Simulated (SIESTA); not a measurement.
SiO2:

```
CELL_PARAMETERS angstrom
4.23317 0.00000 0.00000
0.00000 4.23317 0.00000
0.00000 0.00000 2.69349
ATOMIC_POSITIONS crystal
Si 0.00000 0.00000 0.00000
Si 0.50000 0.50000 0.50000
O 0.80684 0.19316 0.50000
O 0.30684 0.30684 0.00000
O 0.19316 0.80684 0.50000
O 0.69316 0.69316 0.00000
```

The cell comes from a database or a generator and needn't be the stable form of this composition.

Base run:

```yaml
Program: SIESTA 5.4.2
Functional: vdW-DF-cx
Potentials_or_basis: PseudoDojo 0.4 standard (PBE files)
Basis: DZP (energy shift 0.003 Ry)
Grid_cutoff: 800 Ry
Energy_shift: 0.003 Ry
k_mesh: 6 × 6 × 10
Occupations: fermi-dirac, width 0.05 eV
Spin: no spin polarisation
```

Its results: band gap on the k mesh 4.98 eV, direct; pressure -1.1 GPa; largest force 0.084 eV/Å.

**Question.** The run is repeated on the same cell with these changes: functional from vdW-DF-cx to BLYP. What comes out?

**Answer.** Band gap on the k mesh 5.17 eV, direct; pressure 9.8 GPa; largest force 0.062 eV/Å.

Caveats: the potentials were made for another functional, which shifts forces and pressure; the basis of atomic orbitals isn't converged, which shifts pressures, moduli and gaps.

Not every run made on this cell is shown here.

Wall-clock times with 6 atoms in the input: BLYP band structure, 3.6 min; vdW-DF-cx band structure, 5.5 min. They ran on one thread of AMD EPYC 7R43 (Zen 3). Launch command: `siesta < SiO2.fdf > SiO2.out 2>&1`. This isn't a like-for-like benchmark. The hosts were shared, so the times are rough.
